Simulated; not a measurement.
Crystal: BaAs2Rh2.

```xyz
5
Lattice="-2.0306 2.0306 6.5302 2.0306 -2.0306 6.5302 2.0306 2.0306 -6.5302" Properties=species:S:1:pos:R:3 pbc="T T T"
Ba    0.0000    0.0000    0.0000
Rh    2.0306    0.0000    3.2651
Rh    0.0000    2.0306    3.2651
As    0.0000    0.0000    8.4270
As    0.0000    0.0000    4.6333
```

The cell is a database's computed one.

* Program: an electronic-structure code
* Task: relaxation of cell and atoms
* Functional: revPBE
* Dispersion: D3(BJ)
* Potentials or basis: built-in PAW
* Cutoff: 420 eV (not typed: the program's choice for these potentials)
* k mesh: 9 × 9 × 9
* Occupations: fermi-dirac, width 0.05 eV
* Spin: no spin polarisation

At the start: volume 21.54 Å³/atom.

Question: Where does the relaxation end?

Answer: It ends after 6 steps and the volume is 20.40 Å³/atom (-5.3 %); space group I4/mmm (No. 139, to 0.05 Å).

Step by step:
| step | energy change (eV) | largest force (eV/Å) | volume (Å³) |
| --- | --- | --- | --- |
| 1 | 0.0000 | 0.3845 | 107.71 |
| 2 | -0.0528 | 0.4202 | 99.08 |
| 3 | -0.0871 | 0.0109 | 102.42 |
| 4 | -0.0877 | 0.0008 | 102.03 |
| 5 | -0.0878 | 0.0012 | 101.99 |
| 6 | -0.0862 | 0.0009 | 101.99 |

Final structure:
```
CELL_PARAMETERS angstrom
-2.00667 2.00667 6.33187
2.00667 -2.00667 6.33187
2.00667 2.00667 -6.33187
ATOMIC_POSITIONS crystal
Ba 0.00000 0.00000 0.00000
Rh 0.25000 0.75000 0.50000
Rh 0.75000 0.25000 0.50000
As 0.63975 0.63975 0.00000
As 0.36025 0.36025 0.00000
```

Caveat: the plane-wave basis is chosen anew once the cell has moved, so the energies of steps on either side of that aren't comparable; the PAW data sets come from PBE, with cores solved anew for the run's functional, which leaves a small shift of forces and pressure.

The revPBE+D3(BJ) cell relaxation behind this (5 atoms in its input) needed 34 s of wall time on 2 threads of Intel Xeon Platinum 8488C (Sapphire Rapids), with a peak memory of 0.68 GiB. Command: `dft run input.yaml --threads 2 --pin off --max-ram 5632MiB --backend cpu --events-out ev --progress --plain --runs-dir out`. The host was shared with other jobs. The program was a development build.
